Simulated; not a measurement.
Does relaxation matter for the field gradients of KAuF4?

Start: a structure deposited in the COD.

Space group I4/mcm (No. 140); a = 5.9900, c = 11.3800 Å.

| site | Wyckoff | site symmetry | x | y | z |
| --- | --- | --- | --- | --- | --- |
| K | 4a | 422 | 0.0000 | 0.0000 | 0.2500 |
| Au | 4d | m.mm | 0.0000 | 0.5000 | 0.0000 |
| F | 16l | ..m | 0.1670 | 0.6670 | 0.1180 |

One atom of each set is listed; the run and its k-mesh use a cell of 12 atoms with edges of 7.09, 7.09, 7.09 Å.

Method: Kohn–Sham DFT, PBE, plane waves and PAW, scalar-relativistic, 420 eV cutoff, Γ-centred 5×5×5 k-points, Fermi–Dirac smearing 0.02 eV.

The largest force at the start is 0.12 eV/Å. Relaxing the ions at fixed cell moves them by 0.035 Å at most (atom 12, F) and 0.028 Å rms. End positions:

K (0.0000, 0.0000, 0.2500)
Au (0.0000, 0.5000, 0.0000)
F (0.1638, 0.6638, 0.1199)

| site | moved (Å) | first shell before | first shell after | V_zz before (10²¹ V/m²) | η before |
| --- | --- | --- | --- | --- | --- |
| K | 0.000 | 8 F at 2.69 Å | 8 F at 2.68 Å | 0.048 | 0.00 |
| Au | 0.000 | 4 F at 1.95 Å | 4 F at 1.95 Å | -30.8 | 0.12 |
| F | 0.035 | 1 Au at 1.95 Å | 1 Au at 1.95 Å | 22.7 | 0.04 |

Question: How do the gradients change?

Answer: 

```json
{"site": "K", "V_zz after": "0.20", "η after": "0.00", "change of V_zz": "+0.15"}
{"site": "Au", "V_zz after": "-29.1", "η after": "0.03", "change of V_zz": "+1.76"}
{"site": "F", "V_zz after": "22.7", "η after": "0.05", "change of V_zz": "0.00"}
```

The largest change of V_zz is on Au, from -30.8 to -29.1. In per cent, |V_zz| changes by -6 on Au, 0 on F (all sites that start above 0.5).

Spin–orbit coupling is left out, which by the program's warning shifts gradients at and beside heavy atoms such as Au by some per cent, and by up to a factor of two.

Run times: of two timed runs behind this (inputs of 12 atoms), the shorter took 9.8 s of wall time and the longer 20 s, on one thread of Intel Xeon 6975P-C (Granite Rapids). Launch command: `dft run input.yaml --threads 1 --pin off --max-ram 2560MiB --backend cpu --events-out ev --progress --plain --runs-dir out`. The hosts were shared, so the times are rough. The program was a development build.
